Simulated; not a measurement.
# ZrSiO$_{4}$: from supercell energies to defect levels (Mn on the Si site)

Method: DFT PBE, scalar-relativistic, plane waves, PAW. Settings: 420 eV cutoff, 2×2×2 k-mesh, shifted by half a step, Gaussian smearing of 0.01 eV, collinear spin.

Host crystal, relaxed:

```
Zr Si O
1.0
    -3.33876    3.33876    3.01174
     3.33876   -3.33876    3.01174
     3.33876    3.33876   -3.01174
Zr Si O
2 2 8
Cartesian
  0.0000 0.0000 0.0000
  0.0000 3.3388 1.5059
  0.0000 0.0000 3.0117
  3.3388 0.0000 1.5059
  3.3388 2.1117 -1.0862
  4.5658 0.0000 0.4196
  2.1117 0.0000 0.4196
  0.0000 1.2271 1.9255
  2.1117 3.3388 1.0862
  3.3388 1.2271 2.5921
  3.3388 -1.2271 2.5921
  1.2271 0.0000 4.0980
```

The Mn on the Si site was set at (0.500, 0.500, 0.000) of the host cell, in a supercell of 48 sites (537 Å³), relaxed at fixed cell in each charge q. The host's Kohn–Sham gap is 4.59 eV and its static dielectric constant 13.6 (mean). For each charge: the supercell's free energy over the neutral one with q electrons exchanged at the valence band top, F(q) − F(0) + qE_v; the image-charge term; and the term that aligns the potential far from the defect with the host's.

```json
{"q": "+1", "F(q) − F(0) + qE_v (eV)": "-1.752", "image charge (eV)": "0.189", "alignment (eV)": "0.010"}
{"q": "0", "F(q) − F(0) + qE_v (eV)": "0.000", "image charge (eV)": "0.000", "alignment (eV)": "0.000"}
{"q": "-1", "F(q) − F(0) + qE_v (eV)": "2.720", "image charge (eV)": "0.189", "alignment (eV)": "-0.245"}
```

**Question.** Add the terms and find the levels between neighbouring charges, ε(q/q′) = [A(q′) − A(q)]/(q − q′), with and without the two corrections.

**Answer.** A(q): -1.553 eV for +1, 0.000 eV for 0, 2.663 eV for -1.
```
 level corrected (eV over E_v) uncorrected (eV)
(+1/0)                     1.55              1.75
(0/-1)                     2.66              2.72
```

As a check, a point charge in a simple cubic cell of this volume has q²αe²/(2εL) = 0.185 q² eV (e² = 14.40 eV Å, α = 2.837, L = 8.13 Å); the shape of the real cell and the anisotropy of ε can change it somewhat. The term grows as q², so it pushes donor levels down and acceptor levels up. The program doubts the alignment for q = +1, -1, so levels beside it are uncertain by about that term.

**Question.** Which of these charges is lowest with the Fermi level at the valence band top, at mid-gap and at the conduction band bottom?

**Answer.** The line A(q) + qE_F that lies lowest gives the charge: +1 at E_F = 0.00 eV, 0 at E_F = 2.30 eV, -1 at E_F = 4.59 eV. In charge -1 the cell has partly filled levels, from a carrier spread over the host's bands, a defect level that the small cell broadens into a band, or a degenerate defect level that the symmetric start can't split, so the levels beside it are doubtful. Charges beyond those computed could lie lower near the band edges.

**Question.** The neutral defect forms at 4.51 eV with atoms taken from and returned to the elements. What are the formation energies at those three Fermi levels, and what share of sites would hold the defect at 1200 K with E_F at mid-gap, if the host still stood at that temperature?

**Answer.** E_f = E_f(0) + A(q) + qE_F = 2.95, 4.51, 2.58 eV. In the dilute limit the share is exp(−E_f/k_BT) = exp(−4.506/0.1034) = 1.2×10⁻¹⁹, leaving out degeneracy and vibrational entropy. Both elements stand at their elemental potentials, a limit that the host or competing compounds often put out of reach. The small cell and the narrow Kohn–Sham gap leave errors of tenths of an eV or more, which change the share by orders of magnitude.

Run times: 8 of the runs behind this (inputs of 2 to 48 atoms) took 1.4 s to 3.6 min of wall time each (median 68 s), on 1 to 10 threads of various Arm Neoverse and Intel Xeon processors (where recorded). Among them: PBE single point, 15 s on 4 threads; PBE relaxation (3 runs), 3.2 to 3.6 min each on 4 threads. Launch command of the longest: `dft run input.yaml --threads 4 --pin off --max-ram 10240MiB --backend cpu --events-out ev --progress --plain --runs-dir out`. This isn't a like-for-like benchmark. Some machines were shared with other jobs. The program was a development build.
